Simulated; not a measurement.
Single points with r2SCAN, PAW, spin-restricted, at the geometries given.

Question: Rank them by pressure, from most stretched to most compressed.
A.
NaNbO3 (500 eV, 7×7×7 mesh on the cell that ran, as a rule the primitive one, gaussian 0.2598 eV)
Space group Pm-3m (No. 221). a = 3.917 Å, b = 3.917 Å, c = 3.917 Å, α = 90.00°, β = 90.00°, γ = 90.00°
```json
{"atom": "Na", "site": "1a", "symmetry": "m-3m", "x": "0.0000", "y": "0.0000", "z": "0.0000"}
{"atom": "Nb", "site": "1b", "symmetry": "m-3m", "x": "0.5000", "y": "0.5000", "z": "0.5000"}
{"atom": "O", "site": "3c", "symmetry": "4/mm.m", "x": "0.5000", "y": "0.5000", "z": "0.0000"}
```
B.
LaTe (500 eV, 7×7×7 mesh on the cell that ran, as a rule the primitive one, tetrahedron)
```
La Te
1.0
     0.00000    3.26071    3.26071
     3.26071    0.00000    3.26071
     3.26071    3.26071    0.00000
La Te
1 1
Direct
  0.50000 0.50000 0.50000
  0.00000 0.00000 0.00000
```
C.
BaTiO3 (500 eV, 6×3×6 mesh on the cell that ran, as a rule the primitive one, fermi-dirac 0.1 eV)
```
Ba Ti O
1.0
     4.00770    0.00000    0.00000
     0.00000    8.01540    0.00000
     0.00000    0.00000    4.02594
Ba Ti O
2 2 6
Direct
  0.00000 0.00000 0.00000
  0.00000 0.50000 0.00000
  0.50000 0.25000 0.49000
  0.50000 0.75000 0.49000
  0.50000 0.25000 0.01900
  0.50000 0.75000 0.01900
  0.50000 0.00000 0.51700
  0.50000 0.50000 0.51700
  0.00000 0.25000 0.51700
  0.00000 0.75000 0.51700
```

Answer: C (-1.8 GPa), B (-0.7 GPa), A (5.0 GPa).

Origins: NaNbO3, a database entry at a rescaled volume; BaTiO3, a database entry at a rescaled volume; LaTe, a known structure type with other elements, at an estimated volume. Caveats for one or more cells: wide smearing; empty levels are not fully converged; forces and stress under tetrahedra may miss the slope of the energy; odd electron count without spin polarisation, so a magnetic state may lie lower.

Time and hardware: 3 timed runs behind this (inputs of 2 to 10 atoms) needed 12 to 45 s of wall time each, on one thread (processor not recorded). The program was a development build.
